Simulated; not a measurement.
**MnGa₄: which magnetic state is lowest?**

All numbers below come from DFT PBE, scalar-relativistic, plane waves, PAW.

```yaml
crystal:
  lattice:
    - [-2.77186, 2.77186, 2.77186]
    - [2.77186, -2.77186, 2.77186]
    - [2.77186, 2.77186, -2.77186]
  atoms:
    - { symbol: Mn, position: [0.00000, 0.00000, 0.00000] }
    - { symbol: Ga, position: [0.00000, 0.00000, 0.50000] }
    - { symbol: Ga, position: [0.00000, 0.50000, 0.00000] }
    - { symbol: Ga, position: [0.50000, 0.00000, 0.00000] }
    - { symbol: Ga, position: [0.50000, 0.50000, 0.50000] }
```

```json
{
 "plane-wave cutoff": "420 eV",
 "Γ-centred k-mesh": "10×10×10",
 "occupation rule": "Gaussian smearing, 0.1 eV",
 "list of starting moments (μB, in atom order)": "4 0 0 0 0",
 "check for lower electronic states after the SCF": "off"
}
```

All runs keep this geometry, which isn't relaxed for the lowest state (largest force there 0.000 eV/Å, pressure 3.2 GPa) and needn't be a stable compound; relaxing each order can shift differences of a few meV. A propagation vector, in units of the reciprocal vectors, doubles the cell, which takes an equally dense mesh. The large starts are 5 0 0 0 0 μB. The small starts are 0.5 0 0 0 0 μB. Site moments are spin moments in atom-centred spheres that scale with the neighbour distance. The states are those that the runs reached from these starts; a lower one can exist.

Q: Starts tried: no spin; ferromagnetic; large parallel starting moments; antiferromagnetic, doubled cell, propagation vector (0, 0, 1/2); antiferromagnetic, doubled cell, propagation vector (1/2, 1/2, 1/2); small parallel starting moments. Which state comes out lowest, and what are the moments?

A: The lowest state is antiferromagnetic, reached from the start “antiferromagnetic, doubled cell, propagation vector (1/2, 1/2, 1/2)”, with site moments (μB) Mn +1.10, Mn -1.10.

```csv
start,ends,energy above lowest (meV/atom),site moments (μB),gap on mesh (eV),P (GPa)
no spin,non-magnetic,14.0,none over 0.05,metal,2.5
ferromagnetic,ferromagnetic,7.33,Mn +0.63,metal,2.8
large parallel starting moments,ferromagnetic,7.33,Mn +0.63,metal,2.8
"antiferromagnetic, doubled cell, propagation vector (0, 0, 1/2)",antiferromagnetic,13.1,"Mn +0.43, Mn -0.43",metal,2.6
"antiferromagnetic, doubled cell, propagation vector (1/2, 1/2, 1/2)",antiferromagnetic,0.00,"Mn +1.10, Mn -1.10",metal,3.2
small parallel starting moments,ferromagnetic,7.33,Mn +0.63,metal,2.8
```

Run times: 6 timed runs behind this (PBE single point; inputs of 5 to 10 atoms) took 12 s to 2.8 min of wall time each (median 45 s), on one thread of Arm Neoverse V1. Launch command: `dft run input.yaml --threads 1 --pin off --max-ram 2560MiB --backend cpu --events-out ev --progress --plain --runs-dir out`. The hosts were shared, so the times are rough. The program was a development build.
